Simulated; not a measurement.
# Calculated 57Fe Mössbauer parameters for LiFeW₂O₈

Cell: a refined structure from the COD, ions relaxed with PBE at fixed cell.

Space group C2/c (No. 15); a = 9.2884, b = 11.4181, c = 4.9018 Å, β = 90.60°.

| site | Wyckoff | site symmetry | x | y | z |
| --- | --- | --- | --- | --- | --- |
| Li | 4e | 2 | 0.5000 | 0.3384 | 0.2500 |
| Fe | 4e | 2 | 0.5000 | 0.1640 | 0.7500 |
| W | 8f | 1 | 0.2460 | 0.0918 | 0.2465 |
| O9 | 8f | 1 | 0.3639 | 0.0591 | 0.9266 |
| O13 | 8f | 1 | 0.3800 | 0.1829 | 0.4130 |
| O17 | 8f | 1 | 0.1441 | 0.0496 | 0.5586 |
| O21 | 8f | 1 | 0.6211 | 0.6938 | 0.1020 |

One atom of each set is listed; the run and its k-mesh use a cell of 24 atoms with edges of 7.36, 7.36, 4.90 Å.

Level of theory: DFT, PBE, plane waves and PAW, scalar-relativistic, collinear spin, 420 eV cutoff, Γ-centred 3×3×5 k-points, Fermi–Dirac smearing 0.02 eV. Start moments as typed (μB): 5 on each Fe, none on the rest. The program fits them to the shells of the files, so those used differ somewhat.

Isomer shifts (against α-Fe) follow from the electron density at the nucleus, δ = α(ρ − ρ₀), with α = -0.366 mm s⁻¹ a₀³ and ρ₀ = 14904.00 a₀⁻³ from a line fitted to 10 measured compounds at this level of theory (rms miss 0.11 mm/s). ΔE_Q = ½eQV_zz(1 + η²/3)^½ with Q = 0.160 b for the 14.4 keV state. B_c is the Fermi-contact field along the atom's own moment; orbital and dipolar fields are not included.

(1) Where do the absorption lines lie when the magnetic splitting is averaged out (above the ordering temperature, with the gradients of this state)?

(2) And the six lines of Fe from the contact field alone, leaving the quadrupole term aside?

Results:

(1) Fe (2 atoms a cell): δ = 0.57, |ΔE_Q| = 0.53 mm/s, a doublet at 0.30 and 0.83 mm/s.

(2) With |B_c| = 31.7 T and nuclear moments 0.090604 and -0.15532 μN the lines lie at -4.54, -2.39, -0.24, 1.37, 3.52, 5.67 mm/s, in the ratio 3:2:1:1:2:3 for a powder. High-spin Fe(III) in oxides shows about 50 T, so a measured sextet would be far wider.

At this cell the principal stresses reach 5 GPa in size with PBE, which can matter for small gradients. Runs of this kind can end above the lowest electronic state. With these PAW files V_zz is typically within 2 to 3 % of all-electron values, but misses above 10 % occur on Fe. All moments are parallel here, as the start or the cell imposes; many such compounds order antiparallel, where fields and spin densities carried over to other atoms largely cancel. The magnetic order is the one that the run reached from its start moments, not necessarily the measured one; the program found signs of a lower order. Semilocal functionals underestimate the core's spin polarisation, so contact fields of ionic iron come out too small in magnitude.

Time and hardware: a run of the calculation behind this (24 atoms in its input) needed 96 s of wall time on 4 threads of Intel Xeon 6975P-C (Granite Rapids). The command was `dft run input.yaml --threads 4 --pin off --max-ram 8192MiB --backend cpu --events-out ev --progress --plain --runs-dir out`. The host was shared, so the time is rough. The program was a development build.
